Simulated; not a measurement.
**Reading a calculation: Cs2O**

Method: PBE, scalar-relativistic; no spin polarisation; PAW, 420 eV, Γ-centred 10×10×10 mesh, 0.05 eV Gaussian smearing; PAW files: the program's generated set soft_2.

The chain of runs began from a cell as deposited in COD, expanded in volume. The relaxation kept the space group but changed the cell's proportions, one axis by 12 % at equal volume, so the results may not describe the measured structure. The database's entry of this formula in the relaxed cell's space group, R-3m, has axes of 4.256 × 4.256 × 18.990 Å and 33.10 Å³/atom (1963), the relaxed one 4.251 × 4.251 × 22.593 Å and 39.29.

The relaxed structure (symmetry read at 0.01 Å). Symmetry: R-3m, No. 166, trigonal system. Conventional cell: a = 4.251 Å, b = 4.251 Å, c = 22.593 Å, α = 90.00°, β = 90.00°, γ = 120.00°. Cs (site symmetry 3m) is surrounded by 3 O at 2.88 Å. O (site symmetry -3m) is surrounded by 6 Cs at 2.88 Å. (Shells end 15 % past the nearest neighbour.)

Results at this level of theory:

* Volume: 39.29 Å³/atom
* Band gap: 0.54 eV
* Smallest direct gap: 1.02 eV
* Bader charges: Cs 0.68; O -1.36 e
* Formation energy from the elements (0 K, uncorrected): -0.98 eV/atom

Should it be a metal or an insulator?

Formal charges Cs⁺, O²⁻ balance and leave closed shells on every ion, so a band insulator is expected, and the gap is 0.54 eV.

It is indirect: 0.54 eV, against 1.02 eV for the smallest direct gap. Within 0.6 eV of the edges the projected states are 93 % O 2p at the top of the valence band and 72 % Cs 6s at the bottom of the conduction band. The lowest excitation takes an electron from O back to Cs, as in polar semiconductors.

How ionic is it?

Bader charges against formal ones: Cs +0.68 (+1), O −1.36 (−2). The cations give up 68 % of the formal charge; Bader charges stay under formal ones because the anions' density reaches into the cations' basins.

Kohn–Sham gaps of semilocal functionals lie under measured ones, often by a third or more. No spin–orbit coupling, a notable omission for heavy elements.

The PBE single point behind this (3 atoms in its input) took 43 s (wall time) on 2 threads of Arm Neoverse V2, with a peak memory of 0.81 GiB. The command was `dft run input.yaml --threads 2 --pin off --max-ram 2662MiB --backend cpu --events-out ev --progress --plain --runs-dir out`. The host was shared with other jobs. The program was a development build.
